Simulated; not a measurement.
Bands of PbIF

```
Pb I F
1.0
     4.23740    0.00000    0.00000
     0.00000    4.23740    0.00000
     0.00000    0.00000    8.80000
Pb I F
2 2 2
Direct
  0.50000 0.00000 0.16392
  0.00000 0.50000 0.83608
  0.50000 0.00000 0.66297
  0.00000 0.50000 0.33703
  0.00000 0.00000 0.00000
  0.50000 0.50000 0.00000
```

Atoms are numbered in the order listed.

The structure is an experimental refinement, used without relaxation.

Spin–orbit coupling is left out, though it moves levels of the heavy atoms by tenths of an eV or more.

All numbers below come from DFT, PBE, all-electron LAPW, scalar-relativistic.

Numerical set-up: a Γ-centred 5×5×3 k mesh, Fermi–Dirac smearing of 0.02 eV, basis error target 0.5 meV/atom, no spin polarisation.

Points in fractions of the reciprocal vectors of this cell: Γ (0, 0, 0), X (0, 0.5, 0), M (0.5, 0.5, 0), Z (0, 0, 0.5), R (0, 0.5, 0.5), A (0.5, 0.5, 0.5). The path joins them by straight lines in the order Γ–X–M–Γ–Z–R–A–Z–X; legs that retrace an earlier one aren't tabulated. Energies are in eV from the top of the valence band.

Question: Metal or insulator at this level of theory?

Answer: An insulator or semiconductor: gap 1.77 eV, direct at Z (0, 0, 0.5).

Question: Tabulate bands 74 to 81, counted from the lowest band of the run, along the path.

Answer: 
```csv
k (1/Å),point,band 74,band 75,band 76,band 77,band 78,band 79,band 80,band 81
0.00,Γ,-1.13,-1.13,-0.82,-0.82,-0.30,2.19,3.43,5.15
0.19,,-1.18,-1.06,-0.76,-0.56,-0.37,2.52,3.60,4.63
0.37,,-1.17,-0.89,-0.61,-0.61,-0.32,3.26,3.82,3.86
0.56,,-1.18,-0.84,-0.65,-0.47,-0.34,3.45,3.71,4.10
0.74,X,-1.66,-0.60,-0.60,-0.48,-0.48,3.49,3.49,4.10
0.93,,-1.61,-1.04,-1.04,-0.61,-0.61,3.52,3.52,3.95
1.11,,-1.83,-1.50,-1.50,-0.97,-0.97,3.20,3.20,4.18
1.30,,-2.57,-1.68,-1.68,-0.99,-0.99,3.04,3.04,3.93
1.48,M,-2.98,-1.81,-1.81,-0.91,-0.91,2.93,2.93,3.87
1.74,,-1.98,-1.71,-1.41,-1.34,-0.77,3.01,3.23,3.63
2.01,,-2.03,-1.41,-0.85,-0.54,-0.50,2.98,3.96,3.98
2.27,,-1.46,-1.02,-0.86,-0.41,-0.28,2.83,3.84,4.10
2.53,Γ,-1.13,-1.13,-0.82,-0.82,-0.30,2.19,3.43,5.15
2.62,,-1.16,-1.16,-0.79,-0.79,-0.25,2.12,3.44,5.10
2.71,,-1.21,-1.21,-0.73,-0.73,-0.15,1.96,3.43,5.02
2.80,,-1.26,-1.26,-0.67,-0.67,-0.04,1.82,3.38,4.95
2.89,Z,-1.27,-1.27,-0.65,-0.65,0.00,1.77,3.35,4.93
3.07,,-1.42,-1.19,-0.61,-0.58,-0.16,2.13,3.46,4.80
3.26,,-1.47,-0.98,-0.58,-0.51,-0.41,2.90,3.40,4.48
3.44,,-1.24,-1.03,-0.70,-0.43,-0.40,3.23,3.73,4.00
3.63,R,-1.56,-0.70,-0.70,-0.48,-0.48,3.46,3.46,4.11
3.82,,-1.61,-1.07,-1.07,-0.53,-0.53,3.05,3.05,4.30
4.00,,-1.90,-1.62,-1.62,-0.79,-0.79,2.78,2.78,4.61
4.19,,-2.30,-2.11,-2.11,-0.97,-0.97,3.09,3.09,4.37
4.37,A,-2.44,-2.42,-2.42,-1.02,-1.02,3.73,3.73,3.74
4.63,,-2.14,-2.05,-1.71,-1.07,-0.76,2.50,3.76,3.96
4.90,,-1.80,-1.56,-0.92,-0.66,-0.54,2.63,4.07,4.49
5.16,,-1.52,-1.15,-0.95,-0.33,-0.29,2.46,3.68,4.55
5.42,Z,-1.27,-1.27,-0.65,-0.65,0.00,1.77,3.35,4.93
5.63,,-1.37,-1.18,-0.63,-0.59,-0.18,2.18,3.48,4.79
5.83,,-1.27,-0.94,-0.62,-0.55,-0.35,3.07,3.49,4.31
6.04,,-1.19,-0.87,-0.66,-0.46,-0.35,3.39,3.78,4.04
6.24,X,-1.66,-0.60,-0.60,-0.48,-0.48,3.49,3.49,4.10
```

Run time: the run behind this (6 atoms in its input) took 3.1 min of wall time on 2 threads (processor not recorded). The program was a development build.
